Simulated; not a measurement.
# EuMg2Sb2 (P-3m1): a series of runs, part 2 of 2

**3. Band structure, PBEsol, collinear spin, ferromagnetic start**

Input file input.yaml:

```yaml
crystal:
  lattice:
    - [4.695, 0.0, 0.0]
    - [-2.3475, 4.0659892708, 0.0]
    - [0.0, 0.0, 7.724]
  atoms:
    - { symbol: Eu, position: [0.0, 0.0, 0.0], spin: 7.0 }
    - { symbol: Sb, position: [0.3333333333, 0.6666666667, 0.2529] }
    - { symbol: Sb, position: [0.6666666667, 0.3333333333, 0.7471] }
    - { symbol: Mg, position: [0.6666666667, 0.3333333333, 0.3692] }
    - { symbol: Mg, position: [0.3333333333, 0.6666666667, 0.6308] }
hamiltonian:
  xc: pbesol
  pseudopotentials: { kind: paw }
magnetization:
  spin_polarized: true
kpoints:
  mp_grid: { grid: [7, 7, 4] }
  band_path:
    path:
      - [[0.0, 0.0, 0.0], [0.5, 0.0, 0.0], [0.3333333333, 0.3333333333, 0.0], [0.0, 0.0, 0.0], [0.0, 0.0, 0.5], [0.5, 0.0, 0.5], [0.3333333333, 0.3333333333, 0.5], [0.0, 0.0, 0.5]]
      - [[0.5, 0.0, 0.5], [0.5, 0.0, 0.0]]
      - [[0.3333333333, 0.3333333333, 0.0], [0.3333333333, 0.3333333333, 0.5]]
    npoints: 14
scf:
  occupations: { method: fermi_dirac, width: 0.05 }
  n_extra_bands: 12
output:
  forces: true
  stress: true
  eigenvalues: true
  fatbands: true
```

Potentials or basis: built-in PAW.

Started as:

```
$ dft run input.yaml --threads 2 --pin off --max-ram 5632MiB --backend cpu --events-out ev --progress --plain --runs-dir out
```

Run time: 24 s. Hardware: 2 threads of Intel Xeon 6975P-C (Granite Rapids), shared host; peak memory 1 GiB.

It converged, with:

- Free energy: -25308.4260 eV
- Pressure: -1.3 GPa
- Largest force: 0.191 eV/Å
- Band gap on the k mesh: none (metal or under the smearing width)
- Net moment: 7.00 μB per cell
- Absolute moment: 7.17 μB per cell
- Site moments: Eu +6.85; Sb -0.02; Mg -0.00 μB

Forces on the atoms (eV/Å):
```
Eu   0.000  0.000  0.000
Sb   0.000  0.000 -0.191
Sb   0.000  0.000  0.191
Mg   0.000  0.000 -0.016
Mg   0.000  0.000  0.016
```

Stress tensor (GPa, compression positive):
```
-1.12  0.00  0.00
 0.00 -1.12  0.00
 0.00  0.00 -1.75
```

Levels at the corners of the path, in eV from the Fermi level:
Spin up:
| point | band 33 | band 34 | band 35 | band 36 | band 37 | band 38 | band 39 | band 40 | band 41 | band 42 |
| --- | --- | --- | --- | --- | --- | --- | --- | --- | --- | --- |
| Γ | -0.30 | -0.25 | -0.03 | 0.02 | 0.02 | 0.80 | 0.94 | 1.19 | 1.48 | 1.48 |
| M | -0.30 | -0.29 | -0.29 | -0.26 | -0.22 | -0.15 | 1.69 | 2.09 | 3.12 | 3.15 |
| K | -0.31 | -0.29 | -0.29 | -0.29 | -0.26 | 1.19 | 2.27 | 2.27 | 2.44 | 2.44 |
| Γ | -0.30 | -0.25 | -0.03 | 0.02 | 0.02 | 0.80 | 0.94 | 1.19 | 1.48 | 1.48 |
| A | -0.30 | -0.25 | -0.25 | -0.13 | -0.13 | 0.67 | 1.32 | 1.32 | 1.60 | 3.03 |
| L | -0.29 | -0.29 | -0.28 | -0.24 | -0.16 | 0.11 | 0.97 | 1.37 | 1.89 | 2.40 |
| H | -0.31 | -0.30 | -0.28 | -0.28 | -0.26 | 1.13 | 1.13 | 2.27 | 2.70 | 3.52 |
| A | -0.30 | -0.25 | -0.25 | -0.13 | -0.13 | 0.67 | 1.32 | 1.32 | 1.60 | 3.03 |
| L | -0.29 | -0.29 | -0.28 | -0.24 | -0.16 | 0.11 | 0.97 | 1.37 | 1.89 | 2.40 |
| M | -0.30 | -0.29 | -0.29 | -0.26 | -0.22 | -0.15 | 1.69 | 2.09 | 3.12 | 3.15 |
| K | -0.31 | -0.29 | -0.29 | -0.29 | -0.26 | 1.19 | 2.27 | 2.27 | 2.44 | 2.44 |
| H | -0.31 | -0.30 | -0.28 | -0.28 | -0.26 | 1.13 | 1.13 | 2.27 | 2.70 | 3.52 |
Spin down:
| point | band 27 | band 28 | band 29 | band 30 | band 31 | band 32 | band 33 | band 34 |
| --- | --- | --- | --- | --- | --- | --- | --- | --- |
| Γ | -1.86 | -0.82 | -0.82 | -0.73 | 0.80 | 0.99 | 1.67 | 2.04 |
| M | -2.76 | -2.45 | -2.25 | -1.86 | 0.14 | 1.98 | 2.15 | 3.40 |
| K | -3.84 | -2.40 | -2.40 | -2.29 | 1.36 | 2.67 | 2.67 | 2.79 |
| Γ | -1.86 | -0.82 | -0.82 | -0.73 | 0.80 | 0.99 | 1.67 | 2.04 |
| A | -1.55 | -1.55 | -1.31 | -1.31 | 0.88 | 1.58 | 1.83 | 1.83 |
| L | -2.50 | -2.46 | -1.55 | -1.53 | 0.52 | 0.88 | 1.63 | 1.98 |
| H | -3.30 | -3.14 | -1.98 | -1.98 | 1.39 | 1.39 | 2.69 | 2.81 |
| A | -1.55 | -1.55 | -1.31 | -1.31 | 0.88 | 1.58 | 1.83 | 1.83 |
| L | -2.50 | -2.46 | -1.55 | -1.53 | 0.52 | 0.88 | 1.63 | 1.98 |
| M | -2.76 | -2.45 | -2.25 | -1.86 | 0.14 | 1.98 | 2.15 | 3.40 |
| K | -3.84 | -2.40 | -2.40 | -2.29 | 1.36 | 2.67 | 2.67 | 2.79 |
| H | -3.30 | -3.14 | -1.98 | -1.98 | 1.39 | 1.39 | 2.69 | 2.81 |

Caveat: spin-orbit coupling is left out, which moves the levels of the heavy elements; a cell with one magnetic atom can't hold antiferromagnetic order, which such compounds often take; without U or exact exchange the f levels are misplaced, which can close gaps and shift moments and volumes; the PAW data sets come from PBE, with cores solved anew for the run's functional, which leaves a small shift of forces and pressure.

**4. Band structure, LDA, non-collinear spin, ferromagnetic start, spin-orbit coupling**

Edit input.yaml of step 3 so:

```diff
@@ -6,3 +6,3 @@
   atoms:
-    - { symbol: Eu, position: [0.0, 0.0, 0.0], spin: 7.0 }
+    - { symbol: Eu, position: [0.0, 0.0, 0.0], spin: 7.0, spin_axis: [7.0, 0.0, 0.0] }
     - { symbol: Sb, position: [0.3333333333, 0.6666666667, 0.2529] }
@@ -12,8 +12,9 @@
 hamiltonian:
-  xc: pbesol
-  pseudopotentials: { kind: paw }
+  xc: lda
+  pseudopotentials: { kind: paw_fr }
 magnetization:
-  spin_polarized: true
+  noncollinear: true
+  spin_orbit: true
 kpoints:
-  mp_grid: { grid: [7, 7, 4] }
+  mp_grid: { grid: [5, 5, 3] }
   band_path:
```

Started as:

```
$ dft run input.yaml --threads 2 --pin off --max-ram 5632MiB --backend cpu --events-out ev --progress --plain --runs-dir out
```

Run time: 2.5 min. Hardware: 2 threads of Intel Xeon 6975P-C (Granite Rapids), shared host; peak memory 1.7 GiB.

Results (log left out):

- Free energy: -25057.8744 eV
- Pressure: -2.9 GPa
- Largest force: 0.150 eV/Å
- Band gap on the k mesh: none (metal or under the smearing width)
- Net moment: 6.95 μB per cell
- Absolute moment: 7.08 μB per cell

Forces on the atoms (eV/Å):
```
Eu   0.000  0.000  0.000
Sb   0.000  0.000 -0.150
Sb   0.000  0.000  0.150
Mg   0.000  0.000 -0.028
Mg   0.000  0.000  0.028
```

Stress tensor (GPa, compression positive):
```
-2.67  0.00  0.00
 0.00 -2.67 -0.01
 0.00 -0.01 -3.45
```

Levels at the corners of the path, in eV from the Fermi level:
| point | band 64 | band 65 | band 66 | band 67 | band 68 | band 69 | band 70 | band 71 |
| --- | --- | --- | --- | --- | --- | --- | --- | --- |
| Γ | -0.32 | -0.06 | 0.01 | 0.01 | 0.70 | 0.71 | 0.85 | 0.87 |
| M | -0.41 | -0.29 | -0.22 | -0.17 | -0.15 | 0.08 | 1.62 | 1.90 |
| K | -0.41 | -0.29 | -0.24 | -0.17 | 1.17 | 1.32 | 2.13 | 2.14 |
| Γ | -0.32 | -0.06 | 0.01 | 0.01 | 0.70 | 0.71 | 0.85 | 0.87 |
| A | -0.36 | -0.26 | -0.13 | -0.11 | 0.58 | 0.76 | 1.26 | 1.27 |
| L | -0.39 | -0.29 | -0.21 | -0.14 | 0.09 | 0.45 | 0.87 | 0.97 |
| H | -0.40 | -0.30 | -0.23 | -0.17 | 1.09 | 1.09 | 1.31 | 1.32 |
| A | -0.36 | -0.26 | -0.13 | -0.11 | 0.58 | 0.76 | 1.26 | 1.27 |
| L | -0.39 | -0.29 | -0.21 | -0.14 | 0.09 | 0.45 | 0.87 | 0.97 |
| M | -0.41 | -0.29 | -0.22 | -0.17 | -0.15 | 0.08 | 1.62 | 1.90 |
| K | -0.41 | -0.29 | -0.24 | -0.17 | 1.17 | 1.32 | 2.13 | 2.14 |
| H | -0.40 | -0.30 | -0.23 | -0.17 | 1.09 | 1.09 | 1.31 | 1.32 |

Moments on the atoms (μB; x, y, z):
```
Eu   6.40  0.00  0.00
Sb  -0.01  0.00  0.00
Sb  -0.01  0.00  0.00
Mg   0.00  0.00  0.00
Mg   0.00  0.00  0.00
```

Caveat: a cell with one magnetic atom can't hold antiferromagnetic order, which such compounds often take; without U or exact exchange the f levels are misplaced, which can close gaps and shift moments and volumes; the PAW data sets come from PBE, with cores solved anew for the run's functional, which leaves a small shift of forces and pressure; the thresholds are loose for stress. The state reached can hang on the start; a lower one may exist.

**5. The runs side by side**

```tsv
level	spin	k mesh	gap on the mesh (eV)	pressure (GPa)	moment (μB)	largest force (eV/Å)
PBE	collinear, ferromagnetic start	7 × 7 × 4	none	0.4	7.00	0.13
PBEsol	collinear, ferromagnetic start	7 × 7 × 4	none	-1.3	7.00	0.19
LDA	non-collinear, ferromagnetic start, SOC	5 × 5 × 3	none	-2.9	6.95	0.15
```

Alike in all rows: task band structure; potentials or basis built-in PAW; cell as given; cutoff (eV) 420; smearing fermi-dirac 0.05 eV.

The pressure there spans -2.9 GPa (LDA) to 0.4 GPa (PBE); a positive pressure means that this level wants a larger cell, a negative one a smaller.

Caveats: a cell with one magnetic atom can't hold antiferromagnetic order, which such compounds often take; without U or exact exchange the f levels are misplaced, which can close gaps and shift moments and volumes; spin-orbit coupling is left out, which moves the levels of the heavy elements (some runs); the PAW data sets come from PBE, with cores solved anew for the run's functional, which leaves a small shift of forces and pressure (some runs); the thresholds are loose for stress (some runs).

Total energies depend on the potentials used, so only differences within one code and one set of settings carry meaning.

**6. How close it comes**

Step 2. The gap isn't set beside the deposited one, since this odd mesh misses points on the zone boundary.

Step 3. The gap isn't set beside the deposited one, since this odd mesh misses points on the zone boundary.

Step 4. The gap isn't set beside the deposited one, since this odd mesh misses points on the zone boundary.
